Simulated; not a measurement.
A plane-wave DFT run (scalar-relativistic PAW potentials unless the input names others): input and command.

```yaml
crystal:
  lattice:
    - [4.2223528011, 0.0, 0.0]
    - [0.0, 4.2223528011, 0.0]
    - [0.0, 0.0, 4.2223528011]
  atoms:
    - { symbol: Cu, position: [0.2514503109, 0.2514503109, 0.2470993782] }
    - { symbol: Cu, position: [0.2485496891, 0.7485496891, 0.75] }
    - { symbol: Cu, position: [0.7514503109, 0.7514503109, 0.2529006218] }
    - { symbol: Cu, position: [0.7485496891, 0.2485496891, 0.75] }
    - { symbol: O, position: [0.0, 0.0, 0.0] }
    - { symbol: O, position: [0.5, 0.5, 0.5] }
basis:
  ecutwfc: 420
kpoints:
  mp_grid: { grid: [8, 8, 8] }
hamiltonian:
  xc: pbesol
scf:
  max_iter: 75
output:
  forces: true
  eigenvalues: true
  stress: true
```

```bash
dft run input.yaml --threads 2 --pin off --max-ram 5120MiB --backend cpu --events-out ev --progress --plain --runs-dir out
```

Task: Will this input run?

Result: The program refuses it, because of no occupation method (scf.occupations: {"method": "gaussian", "width": 0.05} → not typed). With the sound run's settings it is accepted.

Abridged log:
```
Error: YAML parse error: `scf.occupations.method` is required: fixed only where the cell keeps a band gap throughout the run, explicit beside scf.occupations.values (under evaluate: without them), else a smearing such as fermi_dirac (scf.occupations.width is optional; its entry in the input reference gives the default)
```